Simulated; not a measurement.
## Bands of Cu

```
Cu
1.0
     0.00000    1.80750    1.80750
     1.80750    0.00000    1.80750
     1.80750    1.80750    0.00000
Cu
1
Direct
  0.00000 0.00000 0.00000
```

The cell is COD entry 5000216, as deposited and not checked against the literature; nothing was relaxed.

Level of theory: DFT, r2SCAN, all-electron LAPW, scalar-relativistic.

The runs use a Γ-centred 19×19×19 k mesh, Fermi–Dirac smearing of 0.08 eV, basis error target 0.25 meV/atom, no spin polarisation.

Points in fractions of the reciprocal vectors of this cell: Γ (0, 0, 0), X (0.5, 0, 0.5), U (0.625, 0.25, 0.625), K (0.375, 0.375, 0.75), L (0.5, 0.5, 0.5), W (0.5, 0.25, 0.75). The path joins them by straight lines in the order Γ–X–U–K–Γ–L–W–X; legs that retrace an earlier one aren't tabulated. Energies are in eV from the Fermi level.

Q: Metal or insulator at this level of theory?

A: No gap opens: metallic or semimetallic.

Q: Tabulate bands 7 to 12, counted from the lowest band of the run, along the path.

A: 
```json
{"k (1/Å)": "0.00", "point": "Γ", "band 7": "-3.15", "band 8": "-3.15", "band 9": "-2.33", "band 10": "-2.33", "band 11": "23.34", "band 12": "26.36"}
{"k (1/Å)": "0.35", "point": "", "band 7": "-3.04", "band 8": "-3.04", "band 9": "-2.46", "band 10": "-2.28", "band 11": "22.00", "band 12": "23.13"}
{"k (1/Å)": "0.70", "point": "", "band 7": "-2.74", "band 8": "-2.70", "band 9": "-2.70", "band 10": "-2.14", "band 11": "19.45", "band 12": "19.45"}
{"k (1/Å)": "1.04", "point": "", "band 7": "-2.61", "band 8": "-2.23", "band 9": "-2.23", "band 10": "-1.97", "band 11": "16.08", "band 12": "16.44"}
{"k (1/Å)": "1.39", "point": "", "band 7": "-1.83", "band 8": "-1.78", "band 9": "-1.78", "band 10": "-0.64", "band 11": "10.54", "band 12": "14.41"}
{"k (1/Å)": "1.74", "point": "X", "band 7": "-1.77", "band 8": "-1.58", "band 9": "-1.58", "band 10": "1.50", "band 11": "7.38", "band 12": "13.69"}
{"k (1/Å)": "1.86", "point": "", "band 7": "-1.80", "band 8": "-1.69", "band 9": "-1.59", "band 10": "1.67", "band 11": "7.40", "band 12": "12.91"}
{"k (1/Å)": "1.98", "point": "", "band 7": "-1.95", "band 8": "-1.86", "band 9": "-1.62", "band 10": "2.12", "band 11": "7.47", "band 12": "11.31"}
{"k (1/Å)": "2.11", "point": "", "band 7": "-2.28", "band 8": "-1.95", "band 9": "-1.66", "band 10": "2.78", "band 11": "7.57", "band 12": "9.55"}
{"k (1/Å)": "2.23", "point": "", "band 7": "-2.61", "band 8": "-2.07", "band 9": "-1.71", "band 10": "3.56", "band 11": "7.41", "band 12": "8.11"}
{"k (1/Å)": "2.35", "point": "U", "band 7": "-2.91", "band 8": "-2.20", "band 9": "-1.78", "band 10": "4.44", "band 11": "5.92", "band 12": "8.17"}
{"k (1/Å)": "2.57", "point": "", "band 7": "-3.16", "band 8": "-2.30", "band 9": "-1.77", "band 10": "4.63", "band 11": "5.42", "band 12": "8.78"}
{"k (1/Å)": "2.78", "point": "", "band 7": "-3.50", "band 8": "-2.40", "band 9": "-1.72", "band 10": "4.46", "band 11": "5.37", "band 12": "10.20"}
{"k (1/Å)": "2.99", "point": "", "band 7": "-3.50", "band 8": "-2.40", "band 9": "-1.72", "band 10": "4.46", "band 11": "5.37", "band 12": "10.20"}
{"k (1/Å)": "3.20", "point": "", "band 7": "-3.16", "band 8": "-2.30", "band 9": "-1.77", "band 10": "4.63", "band 11": "5.42", "band 12": "8.78"}
{"k (1/Å)": "3.42", "point": "K", "band 7": "-2.91", "band 8": "-2.20", "band 9": "-1.78", "band 10": "4.44", "band 11": "5.92", "band 12": "8.17"}
{"k (1/Å)": "3.79", "point": "", "band 7": "-3.53", "band 8": "-2.54", "band 9": "-2.07", "band 10": "1.57", "band 11": "7.58", "band 12": "9.66"}
{"k (1/Å)": "4.15", "point": "", "band 7": "-3.33", "band 8": "-2.69", "band 9": "-2.44", "band 10": "-0.98", "band 11": "11.36", "band 12": "12.46"}
{"k (1/Å)": "4.52", "point": "", "band 7": "-3.01", "band 8": "-2.79", "band 9": "-2.60", "band 10": "-1.99", "band 11": "15.75", "band 12": "16.57"}
{"k (1/Å)": "4.89", "point": "", "band 7": "-3.06", "band 8": "-3.04", "band 9": "-2.42", "band 10": "-2.31", "band 11": "20.57", "band 12": "21.72"}
{"k (1/Å)": "5.26", "point": "Γ", "band 7": "-3.15", "band 8": "-3.15", "band 9": "-2.33", "band 10": "-2.33", "band 11": "23.34", "band 12": "26.36"}
{"k (1/Å)": "5.56", "point": "", "band 7": "-3.09", "band 8": "-3.09", "band 9": "-2.36", "band 10": "-2.36", "band 11": "20.81", "band 12": "24.23"}
{"k (1/Å)": "5.86", "point": "", "band 7": "-2.99", "band 8": "-2.99", "band 9": "-2.33", "band 10": "-2.33", "band 11": "15.50", "band 12": "23.65"}
{"k (1/Å)": "6.16", "point": "", "band 7": "-3.04", "band 8": "-3.04", "band 9": "-2.11", "band 10": "-2.11", "band 11": "10.47", "band 12": "22.86"}
{"k (1/Å)": "6.46", "point": "", "band 7": "-3.15", "band 8": "-2.40", "band 9": "-1.85", "band 10": "-1.85", "band 11": "6.18", "band 12": "22.13"}
{"k (1/Å)": "6.77", "point": "L", "band 7": "-3.20", "band 8": "-1.74", "band 9": "-1.74", "band 10": "-1.13", "band 11": "3.92", "band 12": "21.84"}
{"k (1/Å)": "7.01", "point": "", "band 7": "-3.12", "band 8": "-2.43", "band 9": "-1.75", "band 10": "-0.17", "band 11": "3.98", "band 12": "19.72"}
{"k (1/Å)": "7.26", "point": "", "band 7": "-3.04", "band 8": "-2.87", "band 9": "-1.78", "band 10": "1.28", "band 11": "4.22", "band 12": "16.31"}
{"k (1/Å)": "7.50", "point": "", "band 7": "-3.40", "band 8": "-2.56", "band 9": "-1.79", "band 10": "3.00", "band 11": "4.74", "band 12": "13.12"}
{"k (1/Å)": "7.75", "point": "", "band 7": "-3.62", "band 8": "-2.39", "band 9": "-1.68", "band 10": "4.92", "band 11": "5.63", "band 12": "10.30"}
{"k (1/Å)": "7.99", "point": "W", "band 7": "-3.70", "band 8": "-2.38", "band 9": "-1.58", "band 10": "6.40", "band 11": "6.40", "band 12": "8.52"}
{"k (1/Å)": "8.17", "point": "", "band 7": "-3.28", "band 8": "-2.30", "band 9": "-1.58", "band 10": "4.99", "band 11": "7.93", "band 12": "8.20"}
{"k (1/Å)": "8.34", "point": "", "band 7": "-2.80", "band 8": "-2.12", "band 9": "-1.58", "band 10": "3.73", "band 11": "7.82", "band 12": "9.55"}
{"k (1/Å)": "8.52", "point": "", "band 7": "-2.28", "band 8": "-1.94", "band 9": "-1.58", "band 10": "2.64", "band 11": "7.56", "band 12": "11.24"}
{"k (1/Å)": "8.69", "point": "", "band 7": "-1.82", "band 8": "-1.80", "band 9": "-1.58", "band 10": "1.83", "band 11": "7.42", "band 12": "12.84"}
{"k (1/Å)": "8.86", "point": "X", "band 7": "-1.77", "band 8": "-1.58", "band 9": "-1.58", "band 10": "1.50", "band 11": "7.38", "band 12": "13.69"}
```

Time and hardware: the run behind this took 31 s (wall time) on one thread (processor not recorded). Command: `dft run input.yaml --threads 1 --pin off --max-ram 2048MiB --backend cpu --events-out ev --progress --plain --runs-dir out`. The program was a development build.
